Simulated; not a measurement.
Crystal: TiTe.

```
Te Ti
1.0
     3.84200    0.00000    0.00000
    -1.92100    3.32727    0.00000
     0.00000    0.00000    6.40300
Te Ti
2 2
Direct
  0.66667 0.33333 0.75000
  0.33333 0.66667 0.25000
  0.00000 0.00000 0.50000
  0.00000 0.00000 0.00000
```

| Quantity | Value |
| --- | --- |
| Program | unnamed code |
| Task | relaxation of cell and atoms |
| Functional | PBE |
| Dispersion | D4 |
| Potentials or basis | built-in PAW |
| Cutoff | 420 eV (not typed: the program's choice for these potentials) |
| k mesh | 8 × 8 × 4 |
| Occupations | fermi-dirac, width 0.05 eV |
| Spin | no spin polarisation |

At the start: volume 20.46 Å³/atom.

**Question.** Where does the relaxation end?

**Answer.** It ends after 9 steps and the volume is 20.68 Å³/atom (+1.1 %); space group P6_3/mmc (No. 194, to 0.05 Å).

The path:
```
step  energy change (eV)  largest force (eV/Å)  volume (Å³)
   1              0.0000                0.0000        81.85
   2             -0.1121                0.0000        86.95
   3             -0.2389                0.0000        85.28
   4             -0.2658                0.0000        81.79
   5             -0.2803                0.0000        82.81
   6             -0.2807                0.0000        82.68
   7             -0.2848                0.0000        82.68
   8             -0.2850                0.0000        82.71
   9             -0.2850                0.0000        82.71
```

Final structure:
```
CELL_PARAMETERS angstrom
3.63616 0.00000 0.00000
-1.81808 3.14901 0.00000
0.00000 0.00000 7.22360
ATOMIC_POSITIONS crystal
Te 0.66667 0.33333 0.75000
Te 0.33333 0.66667 0.25000
Ti 0.00000 0.00000 0.50000
Ti 0.00000 0.00000 0.00000
```

Caveat: the plane-wave basis is chosen anew once the cell has moved, so the energies of steps on either side of that aren't comparable; pairwise dispersion overbinds metals, which lowers pressure and volume.

The PBE+D4 cell relaxation behind this (4 atoms in its input) needed 29 s of wall time on 2 threads of Arm Neoverse V1, with a peak memory of 0.41 GiB. Command: `dft run input.yaml --threads 2 --pin off --max-ram 5632MiB --backend cpu --events-out ev --progress --plain --runs-dir out`. The host was shared, and the program was a development build.
